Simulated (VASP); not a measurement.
ZnAg:

```
Zn Ag
1.0
     3.14234    0.00000    0.00000
     0.00000    3.14234    0.00000
     0.00000    0.00000    3.14234
Zn Ag
1 1
Direct
  0.50000 0.50000 0.50000
  0.00000 0.00000 0.00000
```

The cell comes from a database or a generator and needn't be the stable form of this composition.

* Program: VASP 6.6.1
* Task: relaxation of cell and atoms
* Functional: PBE
* Potentials or basis: VASP PAW PBE potentials, release 64 (Zn, Ag)
* Cutoff: 600 eV
* k mesh: 6 × 6 × 6
* Occupations: gaussian, width 0.1 eV
* Spin: no spin polarisation

At the start: pressure 4.7 GPa; volume 15.51 Å³/atom.

How do energy, volume and symmetry change on relaxing?

Over 3 steps the energy falls by 10.0 meV/atom and the volume is 16.26 Å³/atom (+4.8 %); space group Pm-3m (No. 221, to 0.05 Å).

The path:
| step | energy change (eV) | largest force (eV/Å) | pressure (GPa) | volume (Å³) |
| --- | --- | --- | --- | --- |
| 1 | 0.0000 | 0.0000 | 4.70 | 31.03 |
| 2 | -0.0170 | 0.0000 | -0.65 | 33.12 |
| 3 | -0.0201 | 0.0000 | -0.01 | 32.52 |

Final structure:
```yaml
crystal:
  lattice:
    - [3.19204, 0.00000, 0.00000]
    - [0.00000, 3.19204, 0.00000]
    - [0.00000, 0.00000, 3.19204]
  atoms:
    - { symbol: Zn, position: [0.50000, 0.50000, 0.50000] }
    - { symbol: Ag, position: [0.00000, 0.00000, 0.00000] }
```

The PBE cell relaxation behind this (2 atoms in its input) needed 25 s of wall time on one MPI rank of Intel Xeon Platinum 8488C (Sapphire Rapids). Launch command: `mpirun -np 1 vasp_std > vasp.out`. The host was shared, so the time is rough.
